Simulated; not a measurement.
**CaHCl: reading a single point**

```xyz
6
Lattice="3.8330 0.0000 0.0000 0.0000 3.8330 0.0000 0.0000 0.0000 6.8288" Properties=species:S:1:pos:R:3 pbc="T T T"
Ca    0.0000    1.9165    0.9970
Ca    1.9165    0.0000    5.8318
H     0.0000    0.0000    0.0000
H     1.9165    1.9165    0.0000
Cl    0.0000    1.9165    4.7460
Cl    1.9165    0.0000    2.0828
```

Level: PBEsol, no spin polarisation; 420 eV; 7×7×4 Γ-centred mesh; fermi-dirac occupations (width 0.1 eV); the program, fixed geometry.

Question: Metal or insulator? Give the gap.

Answer: The gap is 4.16 eV, direct at the points sampled.

Question: Describe some of the short contacts.

Answer: Ca–H at 2.16 Å: least valence density 0.23 e/Å³ and ELF 0.17 there, a closed-shell (ionic or weak) contact. Cl–H at 2.83 Å: least valence density 0.12 e/Å³ and ELF 0.13 there, a closed-shell (ionic or weak) contact. Cl–Ca at 2.92 Å: least valence density 0.13 e/Å³ and ELF 0.05 there, a closed-shell (ionic or weak) contact. These are pseudo-fields; inside the PAW spheres they differ from the all-electron ones.

Question: What does the stress say?

Answer: The pressure is 2.3 GPa (compression positive), so with the atoms held at these fractions the cell would first expand; the forces are large, so a full relaxation may end otherwise. The principal stresses 1.4, 1.4, 4.1 GPa differ, so its shape would change too.

Question: Where is the largest force?

Answer: The largest is on Ca1 (and as large on other atoms): 1.16 eV/Å, components (0.00, 0.00, 1.16). It makes 117° with the line to a nearest neighbour, H3 at 2.16 Å.

Question: How is the charge shared?

Answer: Bader charges in e: Ca +1.45, H -0.66, Cl -0.80. In the mean Ca gives up most and Cl takes most.

Origin: a database entry at a rescaled volume.

Cost: the run behind this (6 atoms in its input) took 30 s on one thread (processor not recorded). The program was a development build.
